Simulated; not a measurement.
A crystal relaxed with r2SCAN has space group Pmn2_1 (No. 31) and a = 7.741 Å, b = 6.771 Å, c = 6.450 Å.

```json
{"atom": "Zn", "site": "2a", "x": "0.5000", "y": "0.3485", "z": "0.6549"}
{"atom": "Si", "site": "2a", "x": "0.5000", "y": "0.6689", "z": "0.1550"}
{"atom": "Cu", "site": "4b", "x": "0.2522", "y": "0.1735", "z": "0.1651"}
{"atom": "Xx", "site": "2a", "x": "0.5000", "y": "0.3494", "z": "0.0377"}
{"atom": "Xx", "site": "2a", "x": "0.5000", "y": "0.6814", "z": "0.5123"}
{"atom": "Xx", "site": "4b", "x": "0.2399", "y": "0.1630", "z": "0.5356"}
```

The r2SCAN gap is direct at Γ: 0.92 eV. The PBE gap is direct at Γ: 0.52 eV. Meshes: r2SCAN 4×4×4, PBE 4×4×4. r2SCAN's ε∞ is 7.7, 8.1 and 8.3 along x, y and z.

Q: Which element is Xx?
A. Se
B. Te
C. O
D. S

A: A. Xx is Se: ZnCu2SiSe4 (Pmn2_1) from a database structure. Zn is surrounded by 4 Se at 2.43–2.49 Å; Si is surrounded by 4 Se at 2.29–2.31 Å; Cu is surrounded by 4 Se at 2.39–2.43 Å; Se is surrounded by 1 Si at 2.29 Å and 2 Cu at 2.40 Å and 1 Zn at 2.47 Å; Se is surrounded by 1 Si at 2.31 Å and 2 Cu at 2.40 Å and 1 Zn at 2.43 Å; Se is surrounded by 1 Si at 2.31 Å and 2 Cu at 2.39–2.43 Å and 1 Zn at 2.49 Å.

No spin polarisation and no zero-point or thermal motion.

The runs are scalar-relativistic, without spin-orbit coupling.

For a response run the program warns that the ground state's bands aren't all converged, so ε∞ carries an extra error.

Cost: 5 timed runs behind this (inputs of 16 atoms) took 25 s to 6.5 min of wall time each (median 80 s), on one NVIDIA H100 GPU, with 2 threads of AMD EPYC 7R13 (Zen 3). For example: r2SCAN single point, 25 s; PBE band structure, 39 s; r2SCAN relaxation, 80 s; PBE relaxation, 2.1 min. The times give a sense of scale, and aren't a controlled comparison. The hosts were shared, and the program was a development build.
